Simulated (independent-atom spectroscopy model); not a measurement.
Simulated survey. Each area is atoms × Dirac-Hartree-Slater cross section × dipole angular factor (unpolarised light) × TPP-2M mean free path, with flat transmission and tabulated elemental binding energies, so there are no chemical shifts. The TPP-2M gap parameter is set to 0, which shortens the paths if the solid is an insulator. At this photon energy non-dipole terms are ignored and TPP-2M is extrapolated. Listed are full shells bound by more than 14 eV, with kinetic energy above 150 eV and area above 1 % of the strongest (a doublet is listed only if both partners pass the cuts on binding and kinetic energy, and then whole if its stronger partner passes 1 %); Auger lines and the 2s levels of N, O and F are left out, and shallow levels are bands in real solids. Conditions: photon energy 5414.7 eV, 60° between source and analyser; density 5.561 g/cm³.

Question: Every element of the compound shows at least one peak. Which elements are present, and in what ratio?

| binding energy (eV) | relative intensity |
| --- | --- |
| 23.9 | 1.3 |
| 24.9 | 0.92 |
| 73.5 | 5.3 |
| 83.6 | 7.1 |
| 94.6 | 2.9 |
| 117.8 | 5.4 |
| 122.2 | 4.4 |
| 136.0 | 2.7 |
| 137.1 | 3.2 |
| 162.5 | 1.5 |
| 163.6 | 0.76 |
| 230.9 | 7.1 |
| 385.0 | 27.5 |
| 405.7 | 20.5 |
| 484.9 | 9.1 |
| 493.2 | 6.5 |
| 609.5 | 26.9 |
| 714.6 | 23.2 |
| 720.5 | 13.8 |
| 756.5 | 12.7 |
| 846.2 | 10.9 |
| 884.7 | 13.6 |
| 2389.0 | 100.0 |
| 2472.0 | 70.5 |
| 2485.0 | 72.3 |
| 2957.0 | 64.0 |
| 3416.0 | 26.0 |
| 3704.0 | 16.0 |
| 3929.0 | 64.7 |
| 4156.0 | 31.6 |
| 4465.0 | 17.8 |

In this model the signal per atom, relative to the largest, is 0.647 for the peak at 3929.0, 1.00 for the peak at 2389.0, 0.282 for the peak at 2472.0.

Answer: Tl₂Sn₂S₅. Assignments: 23.9 Sn 4d5/2, 24.9 Sn 4d3/2, 73.5 Tl 5p3/2, 83.6 Sn 4p, 94.6 Tl 5p1/2, 117.8 Tl 4f7/2, 122.2 Tl 4f5/2, 136.0 Tl 5s, 137.1 Sn 4s, 162.5 S 2p3/2, 163.6 S 2p1/2, 230.9 S 2s, 385.0 Tl 4d5/2, 405.7 Tl 4d3/2, 484.9 Sn 3d5/2, 493.2 Sn 3d3/2, 609.5 Tl 4p3/2, 714.6 Sn 3p3/2, 720.5 Tl 4p1/2, 756.5 Sn 3p1/2, 846.2 Tl 4s, 884.7 Sn 3s, 2389.0 Tl 3d5/2, 2472.0 S 1s, 2485.0 Tl 3d3/2, 2957.0 Tl 3p3/2, 3416.0 Tl 3p1/2, 3704.0 Tl 3s, 3929.0 Sn 2p3/2, 4156.0 Sn 2p1/2, 4465.0 Sn 2s. Intensity over signal per atom gives Sn 64.7/0.647 ≈ 100, Tl 100.0/1.00 ≈ 100, S 70.5/0.282 ≈ 250, in the ratio 2 : 2 : 5.
